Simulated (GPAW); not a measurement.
Crystal: Ni.

```
Ni
1.0
     0.00000    1.73757    1.73757
     1.73757    0.00000    1.73757
     1.73757    1.73757    0.00000
Ni
1
Cartesian
  0.0000 0.0000 0.0000
```

```yaml
Program: GPAW 26.7.0
Task: relaxation of cell and atoms
Functional: BLYP
Dispersion: D4
Potentials_or_basis: PAW data sets generated in the run's folder for this functional
Cutoff: 600 eV
Basis: pw
k_mesh: 13 × 13 × 13
Occupations: fermi-dirac, width 0.05 eV
Spin: collinear spin, ferromagnetic start
Starting_moments: "[1.0] μB"
```

At the start: pressure 5.6 GPa; volume 10.49 Å³/atom.

**Question.** How do energy, volume and symmetry change on relaxing?

**Answer.** Over 3 steps the energy falls by 4.4 meV/atom and the volume is 10.75 Å³/atom (+2.5 %); space group Fm-3m (No. 225, to 0.05 Å); moment 0.62 μB per cell.

Step by step:
| step | energy change (eV) | largest force (eV/Å) | pressure (GPa) | volume (Å³) |
| --- | --- | --- | --- | --- |
| 1 | 0.0000 | 0.0000 | 5.64 | 10.49 |
| 2 | -0.0039 | 0.0000 | 2.00 | 10.66 |
| 3 | -0.0044 | 0.0000 | 0.07 | 10.75 |

Final structure:
```
Ni
1.0
     0.00000    1.75197    1.75197
     1.75197    0.00000    1.75197
     1.75197    1.75197    0.00000
Ni
1
Direct
  0.00000 0.00000 0.00000
```

Caveat: each step starts from the last one's moments, so a moment once lost doesn't come back; the stock nickel data set gives pressures a few GPa off other programs; the real-space grid changes only in steps as the cell moves; pairwise dispersion overbinds metals, which lowers pressure and volume.

Timing: the BLYP+D4 cell relaxation behind this took 44 s of wall time on one thread of Intel Xeon Platinum 8488C (Sapphire Rapids). The host was shared with other jobs.
